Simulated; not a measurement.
# GaS: field gradients as cell or settings change, part 3 of 4

Aim: follow the field gradients at the nuclei of GaS through further changes. The cell is a COD entry. Its positions were relaxed in an earlier run. Planned: z stretched by -2 %, ions relaxed; z stretched by -1 %, ions relaxed; z stretched by +1 %, ions relaxed; z stretched by +2 %, ions relaxed.

DFT, PBE, plane-wave PAW, default files, scalar-relativistic, frozen cores.

## Step 4: Z stretched by +1 %, ions relaxed

input.yaml reads:

```yaml
crystal:
  lattice:
    - [3.585, 0.0, 0.0]
    - [-1.7925, 3.1047010726, 0.0]
    - [0.0, 0.0, 15.655]
  atoms:
    - { symbol: Ga, position: [0.3333333333, 0.6666666667, 0.1710185084] }
    - { symbol: Ga, position: [0.6666666667, 0.3333333333, 0.6710185084] }
    - { symbol: Ga, position: [0.3333333333, 0.6666666667, 0.3289814916] }
    - { symbol: Ga, position: [0.6666666667, 0.3333333333, 0.8289814916] }
    - { symbol: S, position: [0.3333333333, 0.6666666667, 0.6008026213] }
    - { symbol: S, position: [0.6666666667, 0.3333333333, 0.1008026213] }
    - { symbol: S, position: [0.3333333333, 0.6666666667, 0.8991973787] }
    - { symbol: S, position: [0.6666666667, 0.3333333333, 0.3991973787] }
kpoints:
  mp_grid: { grid: [14, 14, 3] }
scf:
  occupations: { method: fermi_dirac, width: 0.02 }
hamiltonian:
  xc: pbe
  pseudopotentials: { kind: paw, frozen_core: stored }
output:
  forces: true
  stress: true
  populations: true
  efg: { quadrupole_moments_barn: { Ga: 0.107, S: -0.0694 } }
relax:
  f_tol: 0.02
  max_steps: 60
```

Launch:

```sh
dft run input.yaml --threads 1 --pin off --max-ram 3072MiB --backend cpu --events-out ev --progress --plain --runs-dir out
```

Standard output:

```text
Warning: output.stress: scf.convergence.dr2_threshold = 1e-7 eV (the SCF's general default) is looser than the 8e-10 eV advised for a printed stress (1e-10 eV for each atom of the cell: 8). What an SCF threshold leaves in a stress goes as its square root, and in the free energy as the threshold itself, and one threshold admits the most on a small cell: of the crystals measured, under no hybrid functional and no lock of the moments, on runs that ended without the residual-converged pass, on stresses that held no estimate of that error, the worst erred by over 100 MPa in a component at 1e-7 eV an atom and by under 5 at 1e-10. Every solve of this run answers to scf.convergence.dr2_threshold, and the tensor of one is reported: a single SCF on the reported geometry and on this run's grids (its basis.xc_grid and basis.ecutrho_ratio typed), with scf.convergence.dr2_threshold at 8e-10 eV or tighter, prints it and tightens no other solve. Else set scf.convergence.dr2_threshold to 8e-10 eV or tighter. The threshold is an SCF's pass mark: one that does not reach it within its budget of iterations ends unconverged, or closes short of it on a stop that the run arms, and scf.convergence.dr2_threshold's page says what that costs each kind of run
Warning: RAYON_NUM_THREADS=1 ignored (pool sized by the plan → 1); use --threads N
Engine: dft, x86_64-unknown-linux-gnu
Pseudopotentials: kind: paw
Pseudopotential: Ga, paw, valence charge 13, recommended cutoff 420 eV (normal), Ga.paw
Pseudopotential: S, paw, valence charge 6, recommended cutoff 420 eV (normal), S.paw
Functional definition: PBE
  parameter kappa = 0.804
  parameter beta = 0.06672455060314922
  exchange = pbe_x(kappa = kappa, mu = beta*pi^2/3)
  correlation = pbe_c(beta = beta)
Crystal: 8 atoms, lattice volume = 174.246 Å³
Basis set: ecut = 420 eV, 3347 PW (Γ), exchange–correlation on 48×48×216 points (8 copies of the dense FFT grid, shifted against one another)
Bands: 46, of which v1, the nominal top of the filled ones, is band 38 counted from 1 (37 counted from 0)
Symmetry: 24 space group operations
Space group: P63/mmc (ITA 194), of the structure as read, at distance tolerance 5.6e-5 Å
k-points: 48 of 588
Non-local potential: Ga, projectors of the file, l = 0: 2, l = 1: 2, l = 2: 3, l = 3: 1
Non-local potential: S, projectors of the file, l = 0: 2, l = 1: 2, l = 2: 2
PAW form: soft (Blöchl's): semilocal exchange-correlation on the pseudo side does not see the compensation charge
PAW one-centre angular grid: Ga, 590 points (default); XC on 64 Gauss nodes
PAW one-centre angular grid: S, 110 points (default); XC on 64 Gauss nodes
Initial density: superposition of atomic densities (neutral atoms: chi_scale 0, normalization atom), corrected by the library's trained network
Initial wavefunctions: pseudopotential atomic-orbital guess
Functional: x = pbe(κ = 0.804, μ = 0.2195149727645171), c = pbe(β = 0.06672455060314922)
SCF iter   1: F=—  HF=-18745.494272 eV  |F-HF|=—  |Δ(HF+E_count)|=         —  Δρ=1.29e-3  dr2=2.43e-3  ethr=1.77e-3  ⟨swp⟩=7.2  Hψ=8823  notcnv=0
preconditioner: auto → Resta (q_TF=auto, 2.376 Å⁻¹)  ε∞=4.0  [insulator: Δε(μ)=1.647 eV  Ē_g=14.123 eV  σ=0.020 eV  W_gap=1.00  n_scr=52 (ndim 8)  ℏωp=24.5 eV  f_vac=0.037  D(μ)=0.00/eV (n_scr^D=0)  ε∞_Penn≈4.0]
SCF iter   2: F=—  HF=-18745.494007 eV  |F-HF|=—  |Δ(HF+E_count)|=   2.65e-4  Δρ=6.89e-4  dr2=6.26e-4  ethr=3.20e-6  ⟨swp⟩=2.0  Hψ=4529  notcnv=0  defer=104
SCF iter   3: F=—  HF=-18745.494399 eV  |F-HF|=—  |Δ(HF+E_count)|=   3.92e-4  Δρ=2.15e-4  dr2=5.74e-5  ethr=8.24e-7  ⟨swp⟩=2.0  Hψ=3882  notcnv=0  defer=104
iter 4 did not close the SCF: its close was put off for the readings that it lacked (scf_convergence_deferred on its scf_iter line)
SCF iter   4: F=-18745.494396 eV  HF=-18745.494391 eV  |F-HF|=5.47e-6  |Δ(HF+E_count)|=   8.81e-6  Δρ=7.46e-5  dr2=8.06e-6  ethr=7.56e-8  ⟨swp⟩=2.0  Hψ=3854  notcnv=0  defer=104
iter 5 did not close the SCF: its close was put off for the readings that it lacked (scf_convergence_deferred on its scf_iter line)
SCF iter   5: F=-18745.494398 eV  HF=-18745.494397 eV  |F-HF|=1.76e-6  |Δ(HF+E_count)|=   6.05e-6  Δρ=2.76e-5  dr2=1.58e-6  ethr=1.06e-8  ⟨swp⟩=2.0  Hψ=3672  notcnv=0  defer=104
SCF iter   6: F=-18745.494399 eV  HF=-18745.494399 eV  |F-HF|=1.31e-7  |Δ(HF+E_count)|=   1.97e-6  Δρ=7.17e-6  dr2=1.27e-7  ethr=2.08e-9  ⟨swp⟩=2.0  Hψ=6235  notcnv=0
SCF 1 converged in 6 iterations: F = -18745.494399 eV  dr2 = 1.27e-7
relax step   1: F+E_penalty+E_count = -18745.49439882 eV  Δ(F+E_penalty+E_count) = +0.000e0 eV  max|allowed force component| = 7.444e-2 eV/Å  Δτ_max = 0.0000 Å  (6 SCF iters, dr2 threshold 1.00e-5 eV, accepted)
Initial density: handed on by an earlier stage of this run
Initial wavefunctions: those handed on with the density
iter 1 solved again at ethr=2.11e-6 eV; its pass at ethr=3.10e-3 eV (dr2=1.61e-3 eV) is discarded
SCF iter   1: F=—  HF=-18745.498315 eV  |F-HF|=—  |Δ(HF+E_count)|=         —  Δρ=1.40e-3  dr2=1.75e-3  ethr=2.11e-6  ⟨swp⟩=2.0  Hψ=6472  notcnv=0  defer=176
preconditioner: auto → Resta (q_TF=auto, 2.376 Å⁻¹)  ε∞=4.0  [insulator: Δε(μ)=1.662 eV  Ē_g=14.142 eV  σ=0.020 eV  W_gap=1.00  n_scr=52 (ndim 8)  ℏωp=24.5 eV  f_vac=0.041  D(μ)=0.00/eV (n_scr^D=0)  ε∞_Penn≈4.0]
SCF iter   2: F=—  HF=-18745.498037 eV  |F-HF|=—  |Δ(HF+E_count)|=   2.78e-4  Δρ=6.84e-4  dr2=4.02e-4  ethr=2.11e-6  ⟨swp⟩=2.0  Hψ=3860  notcnv=0  defer=176
SCF iter   3: F=—  HF=-18745.498031 eV  |F-HF|=—  |Δ(HF+E_count)|=   5.64e-6  Δρ=1.01e-4  dr2=1.55e-5  ethr=5.29e-7  ⟨swp⟩=2.0  Hψ=3846  notcnv=0  defer=176
SCF iter   4: F=—  HF=-18745.498249 eV  |F-HF|=—  |Δ(HF+E_count)|=   2.18e-4  Δρ=3.82e-5  dr2=3.52e-6  ethr=2.04e-8  ⟨swp⟩=2.0  Hψ=3856  notcnv=0  defer=176
SCF iter   5: F=—  HF=-18745.498249 eV  |F-HF|=—  |Δ(HF+E_count)|=   8.04e-8  Δρ=1.55e-5  dr2=5.90e-7  ethr=4.63e-9  ⟨swp⟩=2.0  Hψ=3856  notcnv=0  defer=176
SCF iter   6: F=—  HF=-18745.498249 eV  |F-HF|=—  |Δ(HF+E_count)|=   4.57e-8  Δρ=7.20e-6  dr2=1.22e-7  ethr=1.32e-10  ⟨swp⟩=4.6  Hψ=7994  notcnv=0
SCF iter   7: F=-18745.498250 eV  HF=-18745.498250 eV  |F-HF|=1.36e-8  |Δ(HF+E_count)|=   1.63e-7  Δρ=1.61e-6  dr2=7.57e-9  ethr=1.32e-10  ⟨swp⟩=4.0  Hψ=7491  notcnv=0
SCF 2 converged in 7 iterations: F = -18745.498250 eV  dr2 = 7.57e-9
relax step   2: F+E_penalty+E_count = -18745.49824952 eV  Δ(F+E_penalty+E_count) = -3.851e-3 eV  max|allowed force component| = 5.278e-3 eV/Å  Δτ_max = 0.0176 Å  (7 SCF iters, accepted)
NSCF: frozen V_eff on 48 k-points
the band table was solved once a step of the walk had ended and its energy, with any forces and stress, was formed, with the checks that follow a solve (9991 applications of the Hamiltonian). They found nothing against the state; the energy, forces and stress were not computed again (output.eigenvalues in the input reference)
SCF converged after 7 iterations
Free energy (F): -18745.498250 eV
Harris-Foulkes:  -18745.498250 eV  (|F-HF|=1.36e-8)
Internal energy: -18745.498250 eV  (E = F + TS)
E sigma→0 (E₀):  -18745.498250 eV
Fermi energy:    6.967090 eV
--- Per-component energies (eV) ---
  E_band       = -324.822490
  E_kinetic    = 888.675954
  E_local      = -10173.323681  (includes V_loc(G=0)·N_el)
  E_nonlocal   = 1815.265658
  E_hartree    = 4696.338957
  E_xc         = -663.672538
  E_vxc        = -580.179765  (∫ρ·V_xc dr)
  E_paw        = -10358.530257  (= ΣΔE_a)
  E_vpaw       = -1667.937811  (= ΣTr[D̂ρ^β])
  E_aug_tail   = -0.000447  (compensation charges beyond the density's cutoff)
  E_ewald      = -4950.251895
  E_smearing   = -0.000000  (= −TS)
  E_closure    = 0.000000  (closes the sum)
  Σ components = -18745.498250   (vs F -18745.498250, Δ=0.00e0)
--- Forces (eV/Å), atoms counted from 1 ---
  atom   1  Ga    -0.00000000    -0.00000000    -0.00345222
  atom   2  Ga     0.00000000     0.00000000    -0.00345222
  atom   3  Ga    -0.00000000    -0.00000000     0.00345222
  atom   4  Ga     0.00000000     0.00000000     0.00345222
  atom   5  S     -0.00000000    -0.00000000    -0.00527804
  atom   6  S      0.00000000     0.00000000    -0.00527804
  atom   7  S      0.00000000    -0.00000000     0.00527804
  atom   8  S      0.00000000     0.00000000     0.00527804
  max |Σ_I F_I| component: 2.78e-17 eV/Å
--- Stress (GPa, compression-positive) ---
        2.203791       0.000000       0.000000
        0.000000       2.203791       0.000000
        0.000000       0.000000       1.849286
  P = ⅓ Tr σ = 2.0856 GPa (20.856 kbar)
--- PAW observables at the nuclei: V_zz in 10²¹ V/m², potentials from the cell's mean, atoms counted from 1 ---
  atom   1  Ga V_zz =    -7.356541   η = 0.0000   by run symmetry: allowed   C_q = -19.0332 MHz
            electrostatic potential = -4128.950163 V   contact ρ = none
  atom   2  Ga V_zz =    -7.356541   η = 0.0000   by run symmetry: allowed   C_q = -19.0332 MHz
            electrostatic potential = -4128.950163 V   contact ρ = none
  atom   3  Ga V_zz =    -7.356541   η = 0.0000   by run symmetry: allowed   C_q = -19.0332 MHz
            electrostatic potential = -4128.950163 V   contact ρ = none
  atom   4  Ga V_zz =    -7.356541   η = 0.0000   by run symmetry: allowed   C_q = -19.0332 MHz
            electrostatic potential = -4128.950163 V   contact ρ = none
  atom   5  S  V_zz =    -5.403836   η = 0.0000   by run symmetry: allowed   C_q = +9.0681 MHz
            electrostatic potential = -1632.389983 V   contact ρ = none
  atom   6  S  V_zz =    -5.403836   η = 0.0000   by run symmetry: allowed   C_q = +9.0681 MHz
            electrostatic potential = -1632.389983 V   contact ρ = none
  atom   7  S  V_zz =    -5.403836   η = 0.0000   by run symmetry: allowed   C_q = +9.0681 MHz
            electrostatic potential = -1632.389983 V   contact ρ = none
  atom   8  S  V_zz =    -5.403836   η = 0.0000   by run symmetry: allowed   C_q = +9.0681 MHz
            electrostatic potential = -1632.389983 V   contact ρ = none
--- Band table (eV; the first three rows and the last of 48) ---
  k-point 0: bands = ["-8.7434", "-8.7407", "-8.6129", "-8.6129", "-8.6128", "-8.6128", "-8.5585", "-8.5585", "-8.5585", "-8.5585", "-8.5288", "-8.5288", "-8.5288", "-8.5288", "-8.4789", "-8.4612", "-8.3768", "-8.3768", "-8.3767", "-8.3767", "-7.9601", "-7.7970", "-7.6500", "-7.4780", "-0.7402", "-0.3433", "1.6509", "2.7078", "4.6311", "4.6311", "4.7196", "4.7196", "4.7254", "4.7254", "4.7915", "4.8169", "4.8169", "6.1435", "7.9003", "8.5599", "9.1080", "9.2794", "10.8531", "10.8531", "10.9481", "10.9481"]
  k-point 1: bands = ["-8.7428", "-8.7414", "-8.6129", "-8.6129", "-8.6128", "-8.6128", "-8.5585", "-8.5585", "-8.5585", "-8.5585", "-8.5288", "-8.5288", "-8.5288", "-8.5288", "-8.4748", "-8.4659", "-8.3768", "-8.3768", "-8.3768", "-8.3768", "-7.9313", "-7.8575", "-7.5871", "-7.5088", "-0.6571", "-0.4625", "1.8937", "2.4031", "4.6431", "4.6431", "4.6764", "4.6764", "4.7694", "4.7694", "4.8041", "4.8041", "5.1450", "5.7899", "8.1316", "8.4465", "9.1417", "9.2265", "10.8748", "10.8748", "10.9221", "10.9221"]
  k-point 2: bands = ["-8.7483", "-8.7447", "-8.6299", "-8.6276", "-8.6110", "-8.6109", "-8.6001", "-8.5927", "-8.5553", "-8.5552", "-8.5306", "-8.5305", "-8.5276", "-8.5276", "-8.4531", "-8.4435", "-8.3772", "-8.3772", "-8.3687", "-8.3685", "-7.8842", "-7.7255", "-7.5898", "-7.4187", "-0.6934", "-0.3117", "1.6872", "2.6584", "4.2064", "4.2887", "4.3908", "4.4490", "4.5435", "4.6388", "4.6469", "4.7462", "4.9873", "6.1176", "8.2469", "8.8133", "9.4080", "9.5766", "10.5900", "10.7318", "10.9593", "11.0448"]
  k-point 47: bands = ["-8.8899", "-8.8894", "-8.8257", "-8.8251", "-8.6620", "-8.6619", "-8.6158", "-8.6156", "-8.5363", "-8.5363", "-8.5073", "-8.5073", "-8.5015", "-8.5014", "-8.4167", "-8.4165", "-8.4040", "-8.4039", "-8.2506", "-8.2506", "-5.9193", "-5.9082", "-5.8153", "-5.8038", "-1.0813", "-1.0675", "-0.2233", "-0.2070", "1.3628", "1.4363", "1.7783", "1.8717", "3.1133", "3.2669", "3.7211", "3.8294", "4.2529", "4.3553", "8.1372", "8.3535", "9.2816", "9.3626", "10.4812", "10.5869", "11.0413", "11.5640"]
--- Relaxed structure (2 steps of the walk, 2 accepted, 0 SCFs on fresh bases) ---
  F+E_penalty+E_count = -18745.49824952 eV   max|allowed force component| = 5.278e-3 eV/Å
  atoms:
    - { symbol: Ga, position: [0.33333333333333326, 0.6666666666666665, 0.17169969589097206] }
    - { symbol: Ga, position: [0.6666666666666666, 0.33333333333333326, 0.6716996958909719] }
    - { symbol: Ga, position: [0.33333333333333326, 0.6666666666666665, 0.32830030410902794] }
    - { symbol: Ga, position: [0.6666666666666666, 0.33333333333333326, 0.8283003041090279] }
    - { symbol: S, position: [0.33333333333333326, 0.6666666666666665, 0.6019267364626559] }
    - { symbol: S, position: [0.6666666666666666, 0.33333333333333326, 0.10192673646265603] }
    - { symbol: S, position: [0.33333333333333326, 0.6666666666666665, 0.898073263537344] }
    - { symbol: S, position: [0.6666666666666666, 0.33333333333333326, 0.39807326353734396] }
--- Löwdin populations: 8 sites ---
  site symbol       q [e]
     0     Ga     12.8482
     1     Ga     12.8482
     2     Ga     12.8482
     3     Ga     12.8482
     4      S      6.0824
     5      S      6.0824
     6      S      6.0824
     7      S      6.0824
  spilling = 0.003654 (of n_electrons = 76.000000)
```

Run time: 99 s. Hardware: 1 thread of Intel Xeon at 2.50GHz (Skylake/Cascade Lake), shared host; peak memory 0.65 GiB.

The steps of the relaxation:

```csv
step,energy change (eV),largest force component (eV/Å)
1,0.0000,0.074
2,-0.0039,0.005
```

Largest displacement: 0.018 Å (atom 6 and its like, S); mean 0.014 Å.

The run ends with gap on the mesh 1.66 eV, largest force 0.005 eV/Å, pressure 2.1 GPa.

What changed since step 2 (V_zz in 10²¹ V/m²):

```csv
site,atoms,"V_zz, step 2","V_zz, step 4","η, step 2","η, step 4"
Ga,"1, 2, 3, …",-7.48,-7.36,0.00,0.00
S,"5, 6, 7, …",-5.60,-5.40,0.00,0.00
```

The sizes of the gradients above 0.15 moved by 3 % at S (-5.60 to -5.40). With rigid cores the core electrons don't respond to the crystal's field.

(Part 3 of 4 ends here.)
